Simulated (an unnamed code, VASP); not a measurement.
# One calculation of TiSe, two programs

The input INCAR:

```
  PREC = Accurate
  ENCUT = 520
  EDIFF = 1E-7
  ISMEAR = -1
  SIGMA = 0.05
  LREAL = F
  LASPH = T
  NELM = 80
  ALGO = Normal
  ISIF = 2
  LWAVE = F
  LCHARG = F
  GGA = PE
  NBANDS = 26
```

File KPOINTS:

```
Automatic mesh
0
Gamma
  7 7 5
```

File POSCAR:

```
TiSe
1.0
    4.2333416871      0.0000000000      0.0000000000
    0.0000000000      4.2333416871      0.0000000000
    0.0000000000      0.0000000000      6.0631744389
Se Ti
2 2
Direct
    0.0000000000      0.5000000000      0.7605560000
    0.5000000000      0.0000000000      0.2394440000
    0.0000000000      0.0000000000      0.0000000000
    0.5000000000      0.5000000000      0.0000000000
```

The input input.yaml:

```yaml
crystal:
  lattice:
    - [4.2333416871, 0.0, 0.0]
    - [0.0, 4.2333416871, 0.0]
    - [0.0, 0.0, 6.0631744389]
  atoms:
    - { symbol: Se, position: [0.0, 0.5, 0.760556] }
    - { symbol: Se, position: [0.5, 0.0, 0.239444] }
    - { symbol: Ti, position: [0.0, 0.0, 0.0] }
    - { symbol: Ti, position: [0.5, 0.5, 0.0] }
hamiltonian:
  xc: pbe
  pseudopotentials: { kind: paw }
kpoints:
  mp_grid: { grid: [7, 7, 5] }
scf:
  occupations: { method: fermi_dirac, width: 0.05 }
output:
  forces: true
  stress: true
  eigenvalues: true
  write_density: true
  write_potential: true
  elf: true
  volumetric_format: npy
```

Change from the starting cell: volume scaled by 1.04.

Alike in both runs: task single point; functional PBE; k mesh 7 × 7 × 5; occupations fermi-dirac, width 0.05 eV; no spin polarisation.

|  | VASP | unnamed code |
| --- | --- | --- |
| version | VASP 6.6.1 | unnamed code |
| potentials or method | VASP PAW PBE potentials, release 64 (Se, Ti_sv) | unnamed-code PAW |
| plane-wave cutoff (eV) | 520 | 420 |
| valence electrons in the cell | 36 | 56 |

The unnamed code gave:

```
gap on the k mesh at the Fermi level (eV)       : none
pressure (GPa)                                  : -2.6
largest component of the traceless stress (GPa) : 0.75
rms of the force components (eV/Å)              : 0.172
```

Problem. What did VASP give for the same quantities?

Solution. gap on the k mesh at the Fermi level (eV): none; pressure (GPa): -2.5; largest component of the traceless stress (GPa): 0.73; rms of the force components (eV/Å): 0.164.

Atom by atom the forces differ by 0.007 eV/Å (rms over components). A gap of «none» marks a metal or a gap that the smearing closes. The two sets of potentials don't hold the same shells in valence.

Caveats: this functional lacks dispersion, which binds the layers, so the pressure and a relaxed spacing across them are unreliable.

Time and hardware:

|  | VASP | unnamed code |
| --- | --- | --- |
| wall time | not given | 8.4 s |
| run on | 1 core | 2 threads |
| processor | Intel Xeon Platinum 8375C (Ice Lake) | Intel Xeon at 2.5 GHz (Skylake/Cascade Lake) |
| launch command | `mpirun -np 1 vasp_std > vasp.out` | `dft run input.yaml --threads 2 --pin off --max-ram 5120MiB --backend cpu --events-out ev --progress --plain --runs-dir out` |

Each time is that of a single run on a shared host, so it is rough. A run may also have computed things that aren't shown. The unnamed code was a development build. These times show the scale of the cost.
